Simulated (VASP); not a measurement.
Set up this calculation in VASP 6.6.1, as the native input.

| Item | Value |
| --- | --- |
| Task | relaxation of the atoms |
| Functional | PBE |
| Dispersion | D3(BJ) |
| Potentials or basis | VASP PAW PBE potentials, release 64 (P, Al) |
| Cutoff | 520 eV |
| k mesh | 8 × 8 × 8 |
| Occupations | tetrahedron |
| Spin | collinear spin, ferromagnetic start |
| Starting moments | [0.5, 0.0] μB |
| Further INCAR settings | ALGO = Normal; EDIFF = 1e-06; AMIX = 0.2; BMIX = 0.0001; IBRION = 1; POTIM = 0.2; EDIFFG = -0.01; NSW = 60 |

The structure of AlP lies in POSCAR:

```
AlP
1.0
    0.0000000000      2.7255000000      2.7255000000
    2.7255000000      0.0000000000      2.7255000000
    2.7255000000      2.7255000000      0.0000000000
P Al
1 1
Selective dynamics
Direct
    0.7496370000      0.7533140000      0.7553940000  F F F
    0.0033860000     -0.0009100000     -0.0032470000  T T T
```

The cell isn't the ideal one: atoms moved at random, drawn with an rms of 0.02 Å.

The input as run:

INCAR

```
SYSTEM = AlP
ALGO     = Normal         ! electronic algorithm
AMIX     = 0.2          
AMIX_MAG = 0.8          
BMIX     = 1E-4         
BMIX_MAG = 1E-4         
EDIFF    = 1E-6           ! SCF threshold, eV
EDIFFG   = -0.01          ! ionic threshold
ENCUT    = 520            ! plane-wave cutoff, eV
GGA      = PE             ! functional
IBRION   = 1              ! ionic algorithm
ISIF     = 2              ! what is computed and relaxed
ISMEAR   = -5             ! smearing method
ISPIN    = 2              ! spin polarisation
IVDW     = 12             ! dispersion correction
LASPH    = .True.         ! aspherical terms in the spheres
LCHARG   = .False.        ! write CHGCAR
LORBIT   = 11             ! projections on sites
LREAL    = .False.        ! projectors in reciprocal space
LWAVE    = .False.        ! write WAVECAR
MAGMOM   = 0.5 0          ! initial moments
NELM     = 60             ! most SCF steps
NSW      = 60             ! ionic steps
POTIM    = 0.2            ! step
PREC     = Accurate       ! precision mode
SIGMA    = 0.05           ! smearing width, eV
```

KPOINTS

```
k-points
0
Gamma
  8 8 8
  0 0 0
```

Potentials or basis: VASP PAW PBE potentials, release 64 (P, Al).

Launch:

```sh
$ cat potpaw_PBE.64/P/POTCAR potpaw_PBE.64/Al/POTCAR > POTCAR
$ mpirun -np 1 vasp_std > vasp.out
```

Results of the run:

```json
{
  "Energy gained by relaxing": "3.7 meV/atom",
  "Ionic steps": "3",
  "Pressure after relaxing": "0.0 GPa",
  "Band gap on the k mesh": "1.57 eV, indirect (least direct gap 3.35 eV)",
  "Net moment": "0.00 μB per cell",
  "Valence electrons inside the program's atomic spheres": "P 2.61; Al 0.78",
  "Dispersion energy per atom": "-0.310 eV"
}
```

It took 3.9 min on 1 thread of Intel(R) Xeon(R) Platinum 8488C (Sapphire Rapids), on a shared host, peak memory 0.29 GiB.
